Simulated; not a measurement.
# SrSi2: one crystal by all-electron and frozen-core methods

Does the method matter for SrSi2? The same cell, functional and mesh are run with full-potential LAPW, frozen-core PAW and datasets made for this crystal.

Method: DFT PBE, scalar-relativistic.

## 1. The system as given

The structure is tetragonal, space group I4_1/amd (No. 141). The conventional cell has a = 4.438 Å, b = 4.438 Å, c = 13.830 Å, α = 90.00°, β = 90.00°, γ = 90.00°. Around Sr (site symmetry -4m2) lie 12 Si at 3.17 to 3.36 Å. Si (site symmetry 2mm) is surrounded by 3 Si at 2.38 to 2.47 Å and 6 Sr at 3.17 to 3.36 Å.

Coordinates:

```cif
data_structure
_symmetry_space_group_name_H-M 'I4_1/amd:1'
_symmetry_Int_Tables_number 141
_cell_length_a 4.4380
_cell_length_b 4.4380
_cell_length_c 13.8300
_cell_angle_alpha 90.000
_cell_angle_beta 90.000
_cell_angle_gamma 90.000
_cell_volume 272.39
loop_
_atom_site_label
_atom_site_type_symbol
_atom_site_symmetry_multiplicity
_atom_site_Wyckoff_symbol
_atom_site_fract_x
_atom_site_fract_y
_atom_site_fract_z
_atom_site_occupancy
Sr1 Sr 4 a 0.00000 0.00000 0.00000 1
Si1 Si 8 e 0.00000 0.00000 0.41400 1
```

The file gives the conventional cell by its symmetry; the runs use the cell typed in the input.

The structure is an experimental refinement, used without relaxation.

Atoms are numbered in the order of the input: Sr1, Sr2, Si3, Si4, Si5, Si6.

## 2. Full-potential LAPW

Input file input.yaml:

```yaml
crystal:
  lattice:
    - [-2.219, 2.219, 6.915]
    - [2.219, -2.219, 6.915]
    - [2.219, 2.219, -6.915]
  atoms:
    - { symbol: Sr, position: [0.0, 0.0, 0.0] }
    - { symbol: Sr, position: [0.75, 0.25, 0.5] }
    - { symbol: Si, position: [0.414, 0.414, 0.0] }
    - { symbol: Si, position: [0.164, 0.664, 0.5] }
    - { symbol: Si, position: [0.336, 0.836, 0.5] }
    - { symbol: Si, position: [0.586, 0.586, 0.0] }
kpoints:
  mp_grid: { grid: [7, 7, 10] }
  band_path:
    path:
      - [0.0, 0.0, 0.0]
      - [0.0, 0.0, 0.5]
      - [0.25, 0.25, 0.25]
      - [0.0, 0.5, 0.0]
      - [0.0, 0.0, 0.0]
      - [0.5, 0.5, -0.5]
      - [0.2757436572, 0.7242563428, -0.2757436572]
      - [-0.2757436572, 0.2757436572, 0.2757436572]
      - [0.0, 0.0, 0.0]
    npoints: 8
scf:
  occupations: { method: fermi_dirac, width: 0.05 }
hamiltonian:
  xc: pbe
  pseudopotentials: { kind: all_electron, lapw: { basis_error: 0.0005 } }
output:
  forces: true
  stress: true
  eigenvalues: true
  fatbands: true
  populations: true
  dos: { projected: true, de: 0.2, e_range: [-14, 8] }
```

What it wrote:

```text
Warning: crystal.symmetry: narrowed to the stabiliser of the k-point mesh — unitary ops 16 → 4; excluded 12 operations that carry a point of the 7×7×10 mesh (shift [0, 0, 0]) off the mesh (the run samples exactly the mesh kpoints.mp_grid names, as under crystal.symmetry.detect: false, and its converged state has the mesh's symmetry, not the crystal's; ε∞, the Born charges and the force constants of a linear response (`dielectric:` by the response, `phonons.method: dfpt`) are averaged over those of the crystal's operations that the state keeps within a tolerance, where `mesh_tensors`, `unaveraged_element` or `gamma_mean_max_change_ev_ang2` stands beside them; a row that `dielectric.field_direction` solves alone is averaged likewise, with nothing beside; a Γ-centred mesh of equal divisions is mapped onto itself by every operation and keeps the whole group, as does a half-shifted one under kpoints.further_shifts: images)
Sr: projections on atomic orbitals take those of the free atom 1s2 2s2 2p6 3s2 3p6 3d10 4s2 4p6 5s2, of charge +0.00 (hamiltonian.pseudopotentials.projection_atoms)
Si: projections on atomic orbitals take those of the free atom 1s2 2s2 2p6 3s2 3p2, of charge +0.00 (hamiltonian.pseudopotentials.projection_atoms)
LAPW: plane waves up to 7.850 Å⁻¹, error target 5.0e-4 eV per atom; small_component_spin mean_spin; Si in spheres of 1.189 Å, 12 of its electrons in bands, Dirac shells []; Sr in spheres of 1.321 Å, 28 of its electrons in bands, Dirac shells []
Engine: dft
Pseudopotentials: kind: all_electron
Pseudopotential: Sr, LAPW, valence charge 28, Koelling and Harmon's equation, gaussian nucleus
Pseudopotential: Si, LAPW, valence charge 12, Koelling and Harmon's equation, gaussian nucleus
Functional definition: PBE
  parameter kappa = 0.804
  parameter beta = 0.06672455060314922
  exchange = pbe_x(kappa = kappa, mu = beta*pi^2/3)
  correlation = pbe_c(beta = beta)
Crystal: 6 atoms, lattice volume = 136.197 Å³
Basis set: ecut = 234.79395462830354 eV, 1149 PW (Γ), FFT grids on a1+a3, a2+a3, a3, exchange–correlation at level 2
Bands: 63, of which v1, the nominal top of the filled ones, is band 52 counted from 1 (51 counted from 0)
Symmetry: 4 space group operations
k-points: 144 of 490
Non-local potential: Sr, projectors of the file, none
Non-local potential: Si, projectors of the file, none
Initial density: superposition of atomic densities (chi_scale 0.1, normalization cell, long waves kept (reshape's long-wave potential 0.00 eV rms))
Initial wavefunctions: plane waves of lowest kinetic energy (no species holds an atomic orbital)
Functional: x = pbe(κ = 0.804, μ = 0.2195149727645171), c = pbe(β = 0.06672455060314922)
iter 1 solved again at ethr=5.93e-4 eV; its pass at ethr=1.00e-1 eV (dr2=6.17e-1 eV) is discarded
SCF iter   1: F=—  HF=-204609.582270 eV  |F-HF|=—  |Δ(HF+E_count)|=         —  Δρ=1.81e-2  dr2=6.22e-1  ethr=5.93e-4  ⟨swp⟩=2.7  Hψ=58335  notcnv=0
preconditioner: auto → Kerker (q_TF=auto, 2.608 Å⁻¹)  [metal: Δε(μ)=0.001 eV  Ē_g=12.440 eV  σ=0.050 eV  W_gap=0.01  n_scr=32 (ndim 8)  ℏωp=18.0 eV  f_vac=0.000  D(μ)=2.08/eV (n_scr^D=10)]
SCF iter   2: F=—  HF=-204609.550343 eV  |F-HF|=—  |Δ(HF+E_count)|=   3.19e-2  Δρ=1.27e-2  dr2=3.85e-1  ethr=5.93e-4  ⟨swp⟩=2.0  Hψ=25142  notcnv=0
iter 3 solved again at ethr=2.18e-5 eV; its pass at ethr=3.70e-4 eV (dr2=2.27e-2 eV) is discarded
SCF iter   3: F=—  HF=-204609.484289 eV  |F-HF|=—  |Δ(HF+E_count)|=   6.61e-2  Δρ=2.42e-3  dr2=2.25e-2  ethr=2.18e-5  ⟨swp⟩=2.0  Hψ=45531  notcnv=0
SCF iter   4: F=—  HF=-204609.478492 eV  |F-HF|=—  |Δ(HF+E_count)|=         —  Δρ=9.71e-4  dr2=1.95e-3  ethr=2.16e-5  ⟨swp⟩=2.8  Hψ=26506  notcnv=0  defer=1
the basis was enlarged: its passes take 538.2 KiB over the memory plan, 2 of 2 planned eigensolver slots
SCF iter   5: F=—  HF=-204609.478366 eV  |F-HF|=—  |Δ(HF+E_count)|=   1.26e-4  Δρ=3.67e-4  dr2=3.57e-4  ethr=1.88e-6  ⟨swp⟩=2.0  Hψ=25095  notcnv=0
SCF iter   6: F=—  HF=-204609.478116 eV  |F-HF|=—  |Δ(HF+E_count)|=   2.50e-4  Δρ=2.03e-4  dr2=7.98e-5  ethr=3.43e-7  ⟨swp⟩=2.0  Hψ=25096  notcnv=0  defer=1
SCF iter   7: F=—  HF=-204609.478125 eV  |F-HF|=—  |Δ(HF+E_count)|=   9.16e-6  Δρ=5.88e-5  dr2=1.02e-5  ethr=7.68e-8  ⟨swp⟩=2.0  Hψ=25094  notcnv=0
SCF iter   8: F=—  HF=-204609.478122 eV  |F-HF|=—  |Δ(HF+E_count)|=   3.61e-6  Δρ=2.26e-5  dr2=8.67e-7  ethr=9.77e-9  ⟨swp⟩=3.0  Hψ=25800  notcnv=0
SCF iter   9: F=-204609.478122 eV  HF=-204609.478122 eV  |F-HF|=3.49e-9  |Δ(HF+E_count)|=   3.33e-7  Δρ=4.20e-6  dr2=3.94e-8  ethr=8.34e-10  ⟨swp⟩=3.0  Hψ=26053  notcnv=0
SCF 1 converged in 9 iterations: F = -204609.478122 eV  dr2 = 3.94e-8
NSCF: frozen V_eff on 65 k-points
SCF converged after 9 iterations
Free energy (F): -204609.478122 eV
Harris-Foulkes:  -204609.478122 eV  (|F-HF|=3.49e-9)
Internal energy: -204609.460816 eV  (E = F + TS)
E sigma→0 (E₀):  -204609.469469 eV
Entropy (-TS):   -0.017306 eV (-2.884 meV/atom)
Fermi energy:    9.719696 eV
--- Per-component energies (eV) ---
  E_band       = -9403.797674
  E_kinetic    = 209832.171056
  E_xc         = -8000.538722
  E_electrostatic = -406441.093150  (all electrons and nuclei)
  E_smearing   = -0.017306  (= −TS)
  E_closure    = 0.000000  (closes the sum)
  E_atoms      = -204582.408589  (free atoms, spherical and without spin; not in F)
  Σ components = -204609.478122   (vs F -204609.478122, Δ=0.00e0)
  Basis errors (estimates in eV, not in F): energy 3.1e-4 per atom: plane waves 2.9e-4 (1.6e-4 summed), levels above the bands 1.1e-41, relativity 1.9e-8, radial functions 2.2e-5, core shells 5.8e-12; eigenvalues (radial functions only) 4.4e-6; not estimated: angular momenta, meshes, grids; target (lapw.basis_error) 5.0e-4; muffin-tin radii Si 1.189 Å, Sr 1.321 Å
--- Forces (eV/Å), atoms counted from 1 ---
  atom   1  Sr     0.00398870    -0.00398870     0.00000000
  atom   2  Sr    -0.00398870     0.00398870     0.00000000
  atom   3  Si    -0.00440990     0.00126524     0.37731568
  atom   4  Si     0.00126524    -0.00440990     0.37731568
  atom   5  Si     0.00440990    -0.00126524    -0.37731568
  atom   6  Si    -0.00126524     0.00440990    -0.37731568
  max |Σ_I F_I| component: 5.55e-17 eV/Å
--- Stress (GPa, compression-positive) ---
        0.963483      -0.011946      -0.006814
       -0.011946       0.963483      -0.006814
       -0.006814      -0.006814      -0.579164
  P = ⅓ Tr σ = 0.4493 GPa (4.493 kbar)
--- Band table (eV; the first three rows and the last of 144) ---
  k-point 0: bands = ["-317.7737", "-317.7737", "-240.1434", "-240.1434", "-240.1434", "-240.1434", "-240.1417", "-240.1417", "-124.4427", "-124.4411", "-124.4408", "-124.4392", "-112.0857", "-112.0857", "-112.0848", "-112.0848", "-112.0837", "-112.0837", "-112.0836", "-112.0836", "-112.0836", "-112.0836", "-80.5174", "-80.5174", "-80.5042", "-80.5042", "-80.4862", "-80.4841", "-80.4732", "-80.4710", "-80.4532", "-80.4532", "-80.4519", "-80.4519", "-25.1698", "-25.1510", "-7.4403", "-7.2476", "-7.2475", "-7.2346", "-7.2346", "-7.1428", "-1.1768", "1.2108", "2.0865", "6.4854", "6.4854", "7.5625", "7.8449", "7.8886", "7.8886", "8.9366", "10.2926", "10.8204", "11.5710", "12.3276", "12.3276", "12.5371", "12.6761", "12.6761", "13.3655", "14.0123", "14.0123"]
  k-point 1: bands = ["-317.7737", "-317.7737", "-240.1434", "-240.1434", "-240.1434", "-240.1434", "-240.1417", "-240.1417", "-124.4427", "-124.4410", "-124.4409", "-124.4392", "-112.0857", "-112.0857", "-112.0848", "-112.0848", "-112.0837", "-112.0837", "-112.0836", "-112.0836", "-112.0836", "-112.0836", "-80.5171", "-80.5171", "-80.5046", "-80.5046", "-80.4861", "-80.4841", "-80.4731", "-80.4710", "-80.4532", "-80.4532", "-80.4519", "-80.4519", "-25.1686", "-25.1508", "-7.4282", "-7.2618", "-7.2576", "-7.2541", "-7.2438", "-7.1423", "-1.0405", "1.2527", "2.1056", "5.8407", "6.0127", "7.3828", "7.8455", "7.9431", "8.4230", "9.5771", "10.5068", "10.6761", "11.2129", "11.6385", "11.9552", "12.6297", "12.9158", "12.9629", "13.6776", "13.9812", "14.3989"]
  k-point 2: bands = ["-317.7737", "-317.7737", "-240.1434", "-240.1434", "-240.1434", "-240.1434", "-240.1417", "-240.1417", "-124.4425", "-124.4410", "-124.4409", "-124.4394", "-112.0857", "-112.0857", "-112.0848", "-112.0848", "-112.0837", "-112.0837", "-112.0836", "-112.0836", "-112.0836", "-112.0836", "-80.5162", "-80.5162", "-80.5057", "-80.5056", "-80.4858", "-80.4842", "-80.4728", "-80.4711", "-80.4531", "-80.4531", "-80.4520", "-80.4520", "-25.1654", "-25.1504", "-7.3983", "-7.2967", "-7.2960", "-7.2814", "-7.2650", "-7.1454", "-0.6846", "1.3976", "2.0152", "5.0012", "5.4913", "6.7187", "7.7590", "7.7719", "9.7469", "9.8131", "10.3918", "10.8653", "11.0807", "11.2277", "11.4278", "13.2115", "13.4872", "13.8340", "14.3138", "14.5288", "14.6257"]
  k-point 143: bands = ["-317.7737", "-317.7737", "-240.1434", "-240.1434", "-240.1434", "-240.1434", "-240.1417", "-240.1417", "-124.4422", "-124.4422", "-124.4397", "-124.4397", "-112.0857", "-112.0857", "-112.0848", "-112.0848", "-112.0837", "-112.0837", "-112.0836", "-112.0836", "-112.0836", "-112.0836", "-80.5172", "-80.5172", "-80.5044", "-80.5044", "-80.4852", "-80.4852", "-80.4720", "-80.4720", "-80.4532", "-80.4532", "-80.4519", "-80.4519", "-25.1601", "-25.1601", "-7.3105", "-7.3105", "-7.2694", "-7.2694", "-7.2095", "-7.2095", "-0.3642", "-0.3642", "4.5808", "4.5808", "6.2936", "6.2936", "7.9753", "7.9753", "8.5585", "8.5585", "10.4021", "10.4021", "12.0083", "12.0083", "12.8631", "12.8631", "13.4546", "13.4546", "14.7939", "14.7939", "15.0299"]
--- Löwdin populations: 6 sites ---
  site symbol       q [e]
     0     Sr     36.2959
     1     Sr     36.2959
     2     Si     14.6446
     3     Si     14.6446
     4     Si     14.6446
     5     Si     14.6446
  spilling = 0.006287 (of n_electrons = 132.000000)
```

It took 89 s on 2 threads, shared host.

Result: pressure 0.45 GPa; no gap; largest force 0.377 eV/Å.

At the corners of the path (eV, zero at the Fermi level):

| point | band 49 | band 50 | band 51 | band 52 | band 53 | band 54 | band 55 |
| --- | --- | --- | --- | --- | --- | --- | --- |
| Γ | -1.87 | -1.83 | -1.83 | -0.78 | 0.57 | 1.10 | 1.85 |
| X | -2.20 | -2.20 | -1.74 | -1.74 | 1.65 | 1.65 | 3.38 |
| P | -2.34 | -2.34 | -1.55 | -1.55 | 1.37 | 1.37 | 4.26 |
| N | -3.18 | -1.14 | -0.74 | -0.42 | -0.21 | 0.59 | 2.22 |
| Γ | -1.87 | -1.83 | -1.83 | -0.78 | 0.57 | 1.10 | 1.85 |
| M | -1.69 | -1.69 | -1.52 | -1.52 | 1.09 | 1.09 | 2.07 |
| S | -2.31 | -1.40 | -0.95 | -0.54 | -0.54 | 1.65 | 2.39 |
| S0 | -2.31 | -1.40 | -0.95 | -0.54 | -0.54 | 1.65 | 2.39 |
| Γ | -1.87 | -1.83 | -1.83 | -0.78 | 0.57 | 1.10 | 1.85 |

States per cell in windows of 1 eV (zero at the Fermi level; grid of 0.20 eV, so sharp peaks spill over the borders):

| from | to | total | Si 3p | Si 3s | Sr 5s |
| --- | --- | --- | --- | --- | --- |
| -10 | -9 | 1.86 | 0.31 | 1.38 | 0.09 |
| -9 | -8 | 1.52 | 0.45 | 1.01 | 0.03 |
| -8 | -7 | 1.35 | 0.54 | 0.76 | 0.02 |
| -7 | -6 | 0.83 | 0.39 | 0.42 | 0.01 |
| -6 | -5 | 1.28 | 0.77 | 0.46 | 0.03 |
| -5 | -4 | 0.54 | 0.36 | 0.15 | 0.01 |
| -4 | -3 | 3.61 | 3.26 | 0.13 | 0.11 |
| -3 | -2 | 2.16 | 1.84 | 0.10 | 0.13 |
| -2 | -1 | 3.30 | 2.79 | 0.16 | 0.06 |
| -1 | 0 | 2.76 | 1.87 | 0.41 | 0.04 |
| 0 | 1 | 1.83 | 1.08 | 0.32 | 0.03 |
| 1 | 2 | 3.00 | 1.38 | 0.55 | 0.15 |
| 2 | 3 | 3.46 | 1.21 | 0.34 | 0.33 |
| 3 | 4 | 4.45 | 1.04 | 0.27 | 0.55 |
| 4 | 5 | 5.31 | 0.87 | 0.24 | 0.40 |

(Continued in part 2 of 2.)
